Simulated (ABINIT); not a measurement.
# TiFe (Pm-3m) in ABINIT: band structure with WC

Aim: the band structure of TiFe with WC.

All numbers are computed with ABINIT 10.8.3 (patched build); they aren't measurements. Logs are shortened: lines on timing, memory, paths and dates and some standing lists are left out, and cuts for length are marked. The log counts tension as positive stress, the text compression.

## (1) The crystal as given

The structure is cubic, space group Pm-3m (No. 221). The conventional cell has a = 2.976 Å, b = 2.976 Å, c = 2.976 Å, α = 90.00°, β = 90.00°, γ = 90.00°. Fe (site symmetry m-3m) is surrounded by 8 Ti at 2.58 Å. Ti (site symmetry m-3m) has 8 Fe at 2.58 Å as nearest neighbours.

## (2) Band structure, WC, collinear spin, ferromagnetic start

Input file run.abi:

```
# Datasets: ground state, then fixed potential
ndtset 2

# Pseudopotentials
pp_dirpath "./"
pseudos "Fe.GGA_PBE-JTH.xml, Ti.GGA_PBE-JTH.xml"

# Structure
acell 5.6238249469 5.6238249469 5.6238249469
rprim
     1.0000000000     0.0000000000     0.0000000000
     0.0000000000     1.0000000000     0.0000000000
     0.0000000000     0.0000000000     1.0000000000
ntypat 2
znucl 26 22
natom 2
typat 1 2
xred
     0.0000000000     0.0000000000     0.0000000000
     0.5000000000     0.5000000000     0.5000000000

# Plane-wave basis
ecut 26.0
pawecutdg 48.0

# Exchange and correlation
ixc 23

# Bands and occupations
occopt 3
tsmear 0.05 eV

# Spin
nsppol 2
spinat
     0.0000000000     0.0000000000     3.0000000000
     0.0000000000     0.0000000000     1.0000000000

# SCF cycle
nstep 100

# Output
iomode 3
prtwf 0
prteig 0
prtebands 0
prtden1 1

# Dataset 1
kptopt1 1
ngkpt1 9 9 9
nshiftk1 1
shiftk1 0.0 0.0 0.0
nband1 19
tolvrs1 1.0e-9

# Dataset 2: bands along G-X-M-G-R-X
iscf2 -2
getden2 1
nband2 25
nbdbuf2 4
tolwfr2 1.0e-11
kptopt2 -5
ndivsm2 8
prteig2 1
kptbounds2
     0.0000000000     0.0000000000     0.0000000000
     0.0000000000     0.5000000000     0.0000000000
     0.5000000000     0.5000000000     0.0000000000
     0.0000000000     0.0000000000     0.0000000000
     0.5000000000     0.5000000000     0.5000000000
     0.0000000000     0.5000000000     0.0000000000
```

Potentials or basis: JTH PAW PBE v2.0.

The run is started by

```console
> abinit run.abi > log 2>&1
```

run.abo:

```text
.Version 10.8.3 of ABINIT
 DATASET    1 : space group Pm -3 m (#221); Bravais cP (primitive cubic)
================================================================================
 Values of the parameters that define the memory need for DATASET  1.
     intxc =       0    ionmov =       0      iscf =      17    lmnmax =      18
     lnmax =       6     mgfft =      27  mpssoang =       3    mqgrid =    3001
     natom =       2  nloc_mem =       2    nspden =       2   nspinor =       1
    nsppol =       2      nsym =      48    n1xccc =       1    ntypat =       2
    occopt =       3   xclevel =       2
       mpw =        1141          nfft =       19683          nkpt =          35
 PAW method is used; the additional fine FFT grid is defined by:
   mgfftf=        36    nfftf =     46656
================================================================================
================================================================================

 DATASET    2 : space group Pm -3 m (#221); Bravais cP (primitive cubic)
================================================================================
 Values of the parameters that define the memory need for DATASET  2.
     intxc =       0    ionmov =       0      iscf =      -2    lmnmax =      18
     lnmax =       6     mgfft =      27  mpssoang =       3    mqgrid =    3001
     natom =       2  nloc_mem =       2    nspden =       2   nspinor =       1
    nsppol =       2      nsym =      48    n1xccc =       1    ntypat =       2
    occopt =       3   xclevel =       2
       mpw =        1150          nfft =       19683          nkpt =          53
 PAW method is used; the additional fine FFT grid is defined by:
   mgfftf=        36    nfftf =     46656
================================================================================
================================================================================

--------------------------------------------------------------------------------
------------- Echo of variables that govern the present computation ------------
--------------------------------------------------------------------------------
 -outvars: echo values of preprocessed input variables --------
            acell      5.6238249469E+00  5.6238249469E+00  5.6238249469E+00 Bohr
              amu      5.58470000E+01  4.78800000E+01
             ecut      2.60000000E+01 Hartree
           getden1          0
           getden2          1
             iscf1         17
             iscf2         -2
                       outvar_i_n : Printing only first  50 k-points.
              ixc          23
           jdtset        1    2
                       outvar_i_n : Printing only first  50 k-points.
           kptopt1          1
           kptopt2         -5
         kptrlatt        9    0    0      0    9    0      0    0    9
          kptrlen1     5.06144245E+01
          kptrlen2     3.00000000E+01
            natom           2
            nband1         19
            nband2         25
           nbdbuf1          0
           nbdbuf2          4
           ndtset           2
           ndivsm1          0
           ndivsm2          8
            ngfft          27      27      27
          ngfftdg          36      36      36
             nkpt1         35
             nkpt2         53
           nspden           2
           nsppol           2
            nstep         100
             nsym          48
           ntypat           2
           occopt           3
        pawecutdg      4.80000000E+01 Hartree
         pawxcdev           0
        prtebands           0
           prteig1          0
           prteig2          1
            prtwf           0
           shiftk1     0.00000000E+00  0.00000000E+00  0.00000000E+00
           shiftk2     5.00000000E-01  5.00000000E-01  5.00000000E-01
[... 1361 lines left out ...]

--- !ResultsGS
iteration_state: {dtset: 2, }
comment   : Summary of ground state results
lattice_vectors:
- [  5.6238249,   0.0000000,   0.0000000, ]
- [  0.0000000,   5.6238249,   0.0000000, ]
- [  0.0000000,   0.0000000,   5.6238249, ]
lattice_lengths: [   5.62382,    5.62382,    5.62382, ]
lattice_angles: [ 90.000,  90.000,  90.000, ] # degrees, (23, 13, 12)
lattice_volume:   1.7786700E+02
convergence: {deltae:  0.000E+00, res2:  0.000E+00, residm:  9.978E-12, diffor:  0.000E+00, }
etotal    :  -1.83135949E+02
entropy   :   0.00000000E+00
fermie    :   3.31806992E-01
cartesian_stress_tensor: null
pressure_GPa: null
xred      :
- [  0.0000E+00,   0.0000E+00,   0.0000E+00, Fe]
- [  5.0000E-01,   5.0000E-01,   5.0000E-01, Ti]
cartesian_forces: null
force_length_stats: {min: null, max: null, mean: null, }
...

 Integrated electronic and magnetization densities in atomic spheres:
 ------------------------------------------------------------------------------------------------------------
 Radius=ratsph(iatom), smearing ratsm=  0.0000. Diff(up-dn)=approximate z local magnetic moment.
    Atom    Radius    up_density   dn_density  Total(up+dn)  Diff(up-dn)
    1 Fe   2.11532     7.241690     7.241691     14.483381    -0.000001
    2 Ti   2.30803     5.129503     5.129502     10.259004     0.000001
 ------------------------------------------------------------------------------------------------------------
  Sum:                12.371193    12.371193     24.742385    -0.000000
 Total magnetization (from the atomic spheres):               -0.000000
 Total magnetization (exact up - dn):                          0.000000

================================================================================

 ----iterations are completed or convergence reached----

 Mean square residual over all n,k,spin=   49.255E-13; max=  99.780E-13
 reduced coordinates (array xred) for    2 atoms
       0.000000000000      0.000000000000      0.000000000000
       0.500000000000      0.500000000000      0.500000000000

 cartesian coordinates (angstrom) at end:
    1      0.00000000000000     0.00000000000000     0.00000000000000
    2      1.48799999899415     1.48799999899415     1.48799999899415
 length scales=  5.623824946900  5.623824946900  5.623824946900 bohr
              =  2.975999997988  2.975999997988  2.975999997988 angstroms
 Eigenvalues (hartree) for nkpt=  53  k points, SPIN UP:
 kpt#   1, nband= 25, wtk=  1.00000, kpt=  0.0000  0.0000  0.0000 (reduced coord)
  -2.84968   -1.75003   -1.60700   -1.60700   -1.60700   -0.87572   -0.87572   -0.87572
   0.06182    0.20045    0.20045    0.29809    0.29809    0.29809    0.37923    0.37923
   0.44769    0.44769    0.44769    0.67865    0.67865    0.67865    0.92218    0.92218
   1.08084
 kpt#   2, nband= 25, wtk=  1.00000, kpt=  0.0000  0.0625  0.0000 (reduced coord)
  -2.84967   -1.75000   -1.60704   -1.60700   -1.60700   -0.87617   -0.87569   -0.87569
   0.06474    0.20184    0.20191    0.29788    0.29788    0.29873    0.37750    0.37989
   0.44337    0.44337    0.44688    0.66484    0.68582    0.68582    0.92091    0.93102
   1.09236
 kpt#   3, nband= 25, wtk=  1.00000, kpt=  0.0000  0.1250  0.0000 (reduced coord)
  -2.84966   -1.74990   -1.60716   -1.60698   -1.60698   -0.87746   -0.87561   -0.87561
   0.07335    0.20594    0.20601    0.29731    0.29731    0.30058    0.37241    0.38165
   0.43203    0.43203    0.44454    0.63128    0.70573    0.70573    0.91713    0.94763
   1.08155
 kpt#   4, nband= 25, wtk=  1.00000, kpt=  0.0000  0.1875  0.0000 (reduced coord)
  -2.84964   -1.74975   -1.60733   -1.60696   -1.60696   -0.87939   -0.87548   -0.87548
[... 233 lines left out ...]
 kpt#  51, nband= 25, wtk=  1.00000, kpt=  0.0909  0.5000  0.0909 (reduced coord)
  -2.84955   -1.74891   -1.60809   -1.60697   -1.60696   -0.88711   -0.87573   -0.87571
   0.19879    0.20882    0.25757    0.28017    0.29412    0.30136    0.33324    0.35652
   0.36640    0.39828    0.42783    0.48596    0.83324    0.86961    0.89488    0.90696
   1.00328
 kpt#  52, nband= 25, wtk=  1.00000, kpt=  0.0455  0.5000  0.0455 (reduced coord)
  -2.84957   -1.74908   -1.60805   -1.60688   -1.60688   -0.88734   -0.87516   -0.87515
   0.19651    0.20458    0.25883    0.28939    0.29549    0.31237    0.31896    0.35894
   0.36565    0.37797    0.42461    0.48562    0.86368    0.90937    0.93123    0.93743
   0.96162
 kpt#  53, nband= 25, wtk=  1.00000, kpt=  0.0000  0.5000  0.0000 (reduced coord)
  -2.84957   -1.74914   -1.60804   -1.60685   -1.60685   -0.88743   -0.87496   -0.87496
   0.19574    0.20308    0.25932    0.29605    0.29605    0.31059    0.31793    0.36374
   0.36531    0.36531    0.42334    0.48568    0.88287    0.93871    0.93871    0.95302
   0.95304
 Eigenvalues (hartree) for nkpt=  53  k points, SPIN DOWN:
 kpt#   1, nband= 25, wtk=  1.00000, kpt=  0.0000  0.0000  0.0000 (reduced coord)
  -2.84968   -1.75003   -1.60700   -1.60700   -1.60700   -0.87572   -0.87572   -0.87572
   0.06182    0.20045    0.20045    0.29809    0.29809    0.29809    0.37923    0.37923
   0.44769    0.44769    0.44769    0.67865    0.67865    0.67865    0.92218    0.92218
   1.08084
 kpt#   2, nband= 25, wtk=  1.00000, kpt=  0.0000  0.0625  0.0000 (reduced coord)
  -2.84967   -1.75000   -1.60704   -1.60700   -1.60700   -0.87617   -0.87569   -0.87569
   0.06474    0.20184    0.20191    0.29788    0.29788    0.29873    0.37750    0.37989
   0.44337    0.44337    0.44688    0.66484    0.68582    0.68582    0.92091    0.93102
   1.09236
 kpt#   3, nband= 25, wtk=  1.00000, kpt=  0.0000  0.1250  0.0000 (reduced coord)
  -2.84966   -1.74990   -1.60716   -1.60698   -1.60698   -0.87746   -0.87561   -0.87561
   0.07335    0.20594    0.20601    0.29731    0.29731    0.30058    0.37241    0.38165
   0.43203    0.43203    0.44454    0.63128    0.70573    0.70573    0.91713    0.94763
   1.08155
 kpt#   4, nband= 25, wtk=  1.00000, kpt=  0.0000  0.1875  0.0000 (reduced coord)
  -2.84964   -1.74975   -1.60733   -1.60696   -1.60696   -0.87939   -0.87548   -0.87548
[... 234 lines left out ...]
  -2.84955   -1.74891   -1.60809   -1.60697   -1.60696   -0.88711   -0.87573   -0.87571
   0.19879    0.20882    0.25757    0.28017    0.29412    0.30136    0.33324    0.35652
   0.36640    0.39828    0.42783    0.48596    0.83324    0.86961    0.89488    0.90696
   1.00328
 kpt#  52, nband= 25, wtk=  1.00000, kpt=  0.0455  0.5000  0.0455 (reduced coord)
  -2.84957   -1.74908   -1.60805   -1.60688   -1.60688   -0.88734   -0.87516   -0.87515
   0.19651    0.20458    0.25883    0.28939    0.29549    0.31237    0.31896    0.35894
   0.36565    0.37797    0.42461    0.48562    0.86368    0.90937    0.93123    0.93743
   0.96162
 kpt#  53, nband= 25, wtk=  1.00000, kpt=  0.0000  0.5000  0.0000 (reduced coord)
  -2.84957   -1.74914   -1.60804   -1.60685   -1.60685   -0.88743   -0.87496   -0.87496
   0.19574    0.20308    0.25932    0.29605    0.29605    0.31059    0.31793    0.36374
   0.36531    0.36531    0.42334    0.48568    0.88287    0.93871    0.93871    0.95302
   0.95304

== END DATASET(S) ==============================================================
================================================================================

 -outvars: echo values of variables after computation  --------
            acell      5.6238249469E+00  5.6238249469E+00  5.6238249469E+00 Bohr
           etotal1    -1.8313594948E+02
            fcart1    -0.0000000000E+00 -0.0000000000E+00 -0.0000000000E+00
                      -0.0000000000E+00 -0.0000000000E+00 -0.0000000000E+00
           strten1     3.5481709437E-04  3.5481709437E-04  3.5481709437E-04
                       0.0000000000E+00  0.0000000000E+00  0.0000000000E+00
           xangst      0.0000000000E+00  0.0000000000E+00  0.0000000000E+00
                       1.4879999990E+00  1.4879999990E+00  1.4879999990E+00
             xred      0.0000000000E+00  0.0000000000E+00  0.0000000000E+00
                       5.0000000000E-01  5.0000000000E-01  5.0000000000E-01
 Calculation completed.
```

Run time: 4.8 min. Hardware: 1 thread of Intel Xeon at 2.50GHz (Skylake/Cascade Lake), shared host; peak memory 0.17 GiB.

Results:

| Property | Result |
| --- | --- |
| Free energy | -4983.3831 eV |
| Pressure | -10.4 GPa |
| Band gap on the k mesh | none (metal or under the smearing width) |
| Net moment | 0.00 μB per cell |
| Valence electrons inside the program's atomic spheres | Fe 14.48; Ti 10.26 |

Levels at the corners of the path, in eV from the Fermi level:
Spin up:
```
point  band 11  band 12  band 13  band 14  band 15  band 16  band 17  band 18
    Γ    -3.57    -0.92    -0.92    -0.92     1.29     1.29     3.15     3.15
    X    -1.97    -0.97    -0.97    -0.58    -0.38     0.87     0.91     0.91
    M    -2.03    -2.03     0.09     0.50     0.99     0.99     1.73     3.13
    Γ    -3.57    -0.92    -0.92    -0.92     1.29     1.29     3.15     3.15
    R    -2.01    -1.83    -1.83    -1.83     0.13     0.13     3.45     3.45
    X    -1.97    -0.97    -0.97    -0.58    -0.38     0.87     0.91     0.91
```
Spin down:
```
point  band 11  band 12  band 13  band 14  band 15  band 16  band 17  band 18
    Γ    -3.57    -0.92    -0.92    -0.92     1.29     1.29     3.15     3.15
    X    -1.97    -0.97    -0.97    -0.58    -0.38     0.87     0.91     0.91
    M    -2.03    -2.03     0.09     0.50     0.99     0.99     1.73     3.13
    Γ    -3.57    -0.92    -0.92    -0.92     1.29     1.29     3.15     3.15
    R    -2.01    -1.83    -1.83    -1.83     0.13     0.13     3.45     3.45
    X    -1.97    -0.97    -0.97    -0.58    -0.38     0.87     0.91     0.91
```

Caveat: the starting moments collapsed, and a magnetic state may lie lower; small starting moments can end in a higher magnetic state in this program; the PAW data sets were made with another functional, which shifts forces and pressure a little.
